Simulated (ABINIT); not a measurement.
# NiO2 (P-3m1) in ABINIT: notebook

Runs on NiO2. Level: PBEsol+U. Tasks: single point.

Everything below comes from runs of ABINIT 10.8.3 (patched build). Logs are shortened: lines on timing, memory, paths and dates and some standing lists are left out, and cuts for length are marked. The log counts tension as positive stress, the text compression.

**1. The structure**

Symmetry: P-3m1, No. 164, trigonal system. Conventional cell: a = 2.799 Å, b = 2.799 Å, c = 4.618 Å, α = 90.00°, β = 90.00°, γ = 120.00°. Ni (site symmetry -3m) is surrounded by 6 O at 1.88 Å. Around O (site symmetry 3m) lie 3 Ni at 1.88 Å.

The cell comes from a database or a generator and needn't be the stable form of this composition.

**2. Single point, PBEsol+U, collinear spin, ferromagnetic start**

run.abi

```
# Pseudopotentials
pp_dirpath "./"
pseudos "Ni.GGA_PBE-JTH.xml, O.GGA_PBE-JTH.xml"

# Structure
acell 5.2889312074 5.2889312075 8.7272711388
rprim
     1.0000000000     0.0000000000     0.0000000000
    -0.5000000000     0.8660254038     0.0000000000
     0.0000000000     0.0000000000     1.0000000000
ntypat 2
znucl 28 8
natom 3
typat 1 2 2
xcart
     0.0000000000     0.0000000000     4.3636355694
    -0.0000000003     3.0535658566     2.5654773512
     2.6444656040     1.5267829280     6.1617937875

# Plane-wave basis
ecut 41.0
pawecutdg 63.0
pawxcdev 0

# k points
kptopt 1
ngkpt 7 7 4
nshiftk 1
shiftk 0.0 0.0 0.0

# Exchange and correlation
ixc -116133

# Bands and occupations
nband 20
occopt 3
tsmear 0.00183747

# Spin
nsppol 2
spinat
     0.0000000000     0.0000000000     1.0000000000
     0.0000000000     0.0000000000     0.0000000000
     0.0000000000     0.0000000000     0.0000000000

# DFT+U
usepawu 1
lpawu 2 -1
upawu 0.0 0.0 eV
jpawu 0.0 0.0 eV

# SCF cycle
nstep 100
tolvrs 1.0e-9

# Output
iomode 3
prtwf 0
prtden 0
prteig 0
prtebands 0
enunit 2
```

Potentials or basis: JTH PAW PBE v2.0.

Started as:

```
$ abinit run.abi > log 2>&1
```

run.abo:

```text
.Version 10.8.3 of ABINIT
 Symmetries : space group P-3 m 1 (#164); Bravais hP (primitive hexag.)
================================================================================
 Values of the parameters that define the memory need of the present run
     intxc =       0    ionmov =       0      iscf =      17    lmnmax =      18
     lnmax =       6     mgfft =      54  mpssoang =       3    mqgrid =    3119
     natom =       3  nloc_mem =       2    nspden =       2   nspinor =       1
    nsppol =       2      nsym =      12    n1xccc =       1    ntypat =       2
    occopt =       3   xclevel =       2
       mpw =        2665          nfft =       55296          nkpt =          28
 PAW method is used; the additional fine FFT grid is defined by:
   mgfftf=        64    nfftf =    102400
================================================================================
================================================================================

--------------------------------------------------------------------------------
------------- Echo of variables that govern the present computation ------------
--------------------------------------------------------------------------------
 -outvars: echo values of preprocessed input variables --------
            acell      5.2889312074E+00  5.2889312075E+00  8.7272711388E+00 Bohr
              amu      5.86900000E+01  1.59994000E+01
             ecut      4.10000000E+01 Hartree
           enunit           2
              ixc     -116133
         kptrlatt        7    0    0      0    7    0      0    0    4
          kptrlen      3.49090846E+01
            lpawu           2      -1
            natom           3
            nband          20
            ngfft          32      32      54
          ngfftdg          40      40      64
             nkpt          28
           nspden           2
           nsppol           2
            nstep         100
             nsym          12
           ntypat           2
           occopt           3
        pawecutdg      6.30000000E+01 Hartree
         pawxcdev           0
           prtden           0
        prtebands           0
           prteig           0
            prtwf           0
            rprim      1.0000000000E+00  0.0000000000E+00  0.0000000000E+00
                      -5.0000000000E-01  8.6602540380E-01  0.0000000000E+00
                       0.0000000000E+00  0.0000000000E+00  1.0000000000E+00
          spgroup         164
           spinat      0.0000000000E+00  0.0000000000E+00  1.0000000000E+00
                       0.0000000000E+00  0.0000000000E+00  0.0000000000E+00
                       0.0000000000E+00  0.0000000000E+00  0.0000000000E+00
           tolvrs      1.00000000E-09
           tsmear      1.83747000E-03 Hartree
            typat      1  2  2
          usepawu           1
           useylm           1
[... 218 lines left out ...]
 kpt#   1, nband= 20, wtk=  0.00510, kpt=  0.0000  0.0000  0.0000 (reduced coord)
  -3.68275   -2.23370   -2.23370   -2.22439   -0.58420   -0.49325   -0.07877   -0.06670
  -0.06670    0.05837    0.05837    0.09590    0.09590    0.10770    0.12091    0.21617
   0.21617    0.41348    0.53665    0.67934
      occupation numbers for kpt#   1
   1.00000    1.00000    1.00000    1.00000    1.00000    1.00000    1.00000    1.00000
   1.00000    1.00000    1.00000    1.00000    1.00000    1.00000    1.00000    0.00000
   0.00000    0.00000    0.00000    0.00000
 prteigrs : prtvol=0 or 1, do not print more k-points.

 Fermi (or HOMO) energy (eV) =   4.16455   Average Vxc (eV)= -10.97470
 Eigenvalues (   eV  ) for nkpt=  28  k points, SPIN UP:
 kpt#   1, nband= 20, wtk=  0.00510, kpt=  0.0000  0.0000  0.0000 (reduced coord)
-100.21271  -60.78215  -60.78215  -60.52864  -15.89688  -13.42211   -2.14342   -1.81503
  -1.81503    1.58839    1.58839    2.60947    2.60947    2.93061    3.29006    5.88222
   5.88222   11.25126   14.60306   18.48565
 prteigrs : prtvol=0 or 1, do not print more k-points.

 Eigenvalues (   eV  ) for nkpt=  28  k points, SPIN DOWN:
 kpt#   1, nband= 20, wtk=  0.00510, kpt=  0.0000  0.0000  0.0000 (reduced coord)
-100.21271  -60.78215  -60.78215  -60.52865  -15.89687  -13.42211   -2.14342   -1.81503
  -1.81503    1.58839    1.58839    2.60947    2.60947    2.93062    3.29006    5.88222
   5.88222   11.25126   14.60306   18.48565
 prteigrs : prtvol=0 or 1, do not print more k-points.

--- !EnergyTerms
iteration_state     : {dtset: 1, }
comment             : Components of total free energy in Hartree
kinetic             :  4.35990681558771E+01
hartree             :  8.04705686774439E+01
xc                  : -1.23175885919818E+01
Ewald energy        : -9.68100099771262E+01
psp_core            :  4.42381982827478E+00
local_psp           : -2.18862349066647E+02
PAW spherical_terms : -3.39136286793355E+00
internal            : -2.02887853842092E+02
'-kT*entropy'       : -3.87712313970340E-07
total_energy        : -2.02887854229805E+02
total_energy_eV     : -5.52085976606551E+03
...

--- !EnergyTermsDC
iteration_state     : {dtset: 1, }
comment             : '"Double-counting" decomposition of free energy'
band_energy         : -2.24148520001387E+01
Ewald energy        : -9.68100099771262E+01
psp_core            :  4.42381982827478E+00
xc_dc               : -7.66872752256900E+01
PAW spherical_terms : -1.13995394277104E+01
internal            : -2.02887856802390E+02
'-kT*entropy'       : -3.87712313970340E-07
total_energy_dc     : -2.02887857190103E+02
total_energy_dc_eV  : -5.52085984661932E+03
...

--- !EnergyTermsWithPAWCore
iteration_state     : {dtset: 1, }
comment             : 'Components of total free energy, including PAW core contributions'
Total energy        : -1.66948288123454E+03
Total energy DC     : -1.66948288419483E+03
Total energy (eV)   : -4.54289435123262E+04
Total energy DC (eV): -4.54289435928800E+04
...

 Cartesian components of stress tensor (hartree/bohr^3)
  sigma(1 1)=  1.31303309E-04  sigma(3 2)=  0.00000000E+00
  sigma(2 2)=  1.31303307E-04  sigma(3 1)=  0.00000000E+00
  sigma(3 3)=  1.30397581E-04  sigma(2 1)=  2.29852014E-13

-Cartesian components of stress tensor (GPa)         [Pressure= -3.8542E+00 GPa]
- sigma(1 1)=  3.86307672E+00  sigma(3 2)=  0.00000000E+00
- sigma(2 2)=  3.86307667E+00  sigma(3 1)=  0.00000000E+00
- sigma(3 3)=  3.83642928E+00  sigma(2 1)=  6.76247973E-09

== END DATASET(S) ==============================================================
================================================================================

 -outvars: echo values of variables after computation  --------
            acell      5.2889312074E+00  5.2889312075E+00  8.7272711388E+00 Bohr
           etotal     -2.0288785719E+02
            fcart     -0.0000000000E+00 -2.5082412189E-27 -0.0000000000E+00
                       8.1457523044E-28  1.7244158380E-27  8.3039623170E-03
                      -8.1457523044E-28  7.8382538091E-28 -8.3039623170E-03
            rprim      1.0000000000E+00  0.0000000000E+00  0.0000000000E+00
                      -5.0000000000E-01  8.6602540380E-01  0.0000000000E+00
                       0.0000000000E+00  0.0000000000E+00  1.0000000000E+00
           strten      1.3130330884E-04  1.3130330729E-04  1.3039758065E-04
                       0.0000000000E+00  0.0000000000E+00  2.2985201404E-13
           xangst      0.0000000000E+00  0.0000000000E+00  2.3091364984E+00
                      -1.7639136931E-11  1.6158774621E+00  1.3575921484E+00
                       1.3993909315E+00  8.0793873106E-01  3.2606808484E+00
             xred      0.0000000000E+00  0.0000000000E+00  5.0000000000E-01
                       3.3333333333E-01  6.6666666667E-01  2.9396100000E-01
                       6.6666666667E-01  3.3333333333E-01  7.0603900000E-01
 Calculation completed.
```

It took 3.4 min on 1 thread of AMD EPYC 7R43 (Zen 3), shared host; peak memory 0.21 GiB.

Results:

```
Free energy                                           : -5520.8598 eV
Pressure                                              : -3.9 GPa
Largest force                                         : 0.427 eV/Å
Band gap on the k mesh                                : 0.89 eV, indirect (least direct gap 1.19 eV)
Net moment                                            : 0.00 μB per cell
Valence electrons inside the program's atomic spheres : Ni 15.76; O 4.46
```

Forces on the atoms (eV/Å):
```
Ni   0.000  0.000  0.000
O    0.000  0.000  0.427
O    0.000  0.000 -0.427
```

Eigenvalues of the final occupation matrices:
| site | spin | trace | eigenvalues |
| --- | --- | --- | --- |
| atom 1 | 1 | 3.66 | 0.49 0.49 0.89 0.89 0.89 |
| atom 1 | 2 | 3.66 | 0.49 0.49 0.89 0.89 0.89 |

Caveat: the PAW data sets were made with another functional, which shifts forces and pressure a little; an odd mesh through Γ misses points on the zone boundary, where band edges often lie.

**3. Single point, PBEsol+U, collinear spin, ferromagnetic start**

Edit run.abi of step 2 so:

```diff
@@ -48,3 +48,3 @@
 lpawu 2 -1
-upawu 0.0 0.0 eV
+upawu 2.0 0.0 eV
 jpawu 0.0 0.0 eV
```

Potentials or basis: JTH PAW PBE v2.0.

Started as:

```
$ abinit run.abi > log 2>&1
```

Wall time 3 min (1 thread of AMD EPYC 7R43 (Zen 3), shared host); peak memory 0.21 GiB.

It converged, with:

```yaml
Free_energy: -5519.3195 eV
Pressure: -4.2 GPa
Largest_force: 0.402 eV/Å
Band_gap_on_the_k_mesh: 1.27 eV, indirect (least direct gap 1.47 eV)
Net_moment: 0.00 μB per cell
Valence_electrons_inside_the_program's_atomic_spheres: Ni 15.77; O 4.46
```

Forces in eV/Å, atoms in the order of the input:
```
Ni   0.000  0.000  0.000
O    0.000  0.000  0.402
O    0.000  0.000 -0.402
```

Stress tensor (GPa, compression positive):
```
-4.54  0.00  0.00
 0.00 -4.54  0.00
 0.00  0.00 -3.47
```

Levels at points of the mesh, in eV from the valence-band top:
Spin up:
| k point | band 11 | band 12 | band 13 | band 14 | band 15 | band 16 | band 17 | band 18 | band 19 | band 20 |
| --- | --- | --- | --- | --- | --- | --- | --- | --- | --- | --- |
| (0.00, 0.00, 0.00) | -2.35 | -0.73 | -0.73 | -0.55 | -0.40 | 2.55 | 2.55 | 7.90 | 11.26 | 15.14 |
| (0.00, 0.00, 0.50) | -2.36 | -1.72 | -0.77 | -0.77 | -0.17 | 2.59 | 2.59 | 9.98 | 10.16 | 14.35 |
Spin down:
| k point | band 11 | band 12 | band 13 | band 14 | band 15 | band 16 | band 17 | band 18 | band 19 | band 20 |
| --- | --- | --- | --- | --- | --- | --- | --- | --- | --- | --- |
| (0.00, 0.00, 0.00) | -2.35 | -0.73 | -0.73 | -0.55 | -0.40 | 2.55 | 2.55 | 7.90 | 11.26 | 15.14 |
| (0.00, 0.00, 0.50) | -2.36 | -1.72 | -0.77 | -0.77 | -0.17 | 2.59 | 2.59 | 9.98 | 10.16 | 14.35 |

Eigenvalues of the final occupation matrices:
| site | spin | trace | eigenvalues |
| --- | --- | --- | --- |
| atom 1 | 1 | 3.67 | 0.48 0.48 0.91 0.91 0.91 |
| atom 1 | 2 | 3.67 | 0.48 0.48 0.91 0.91 0.91 |

Caveat: the PAW data sets were made with another functional, which shifts forces and pressure a little; an odd mesh through Γ misses points on the zone boundary, where band edges often lie.
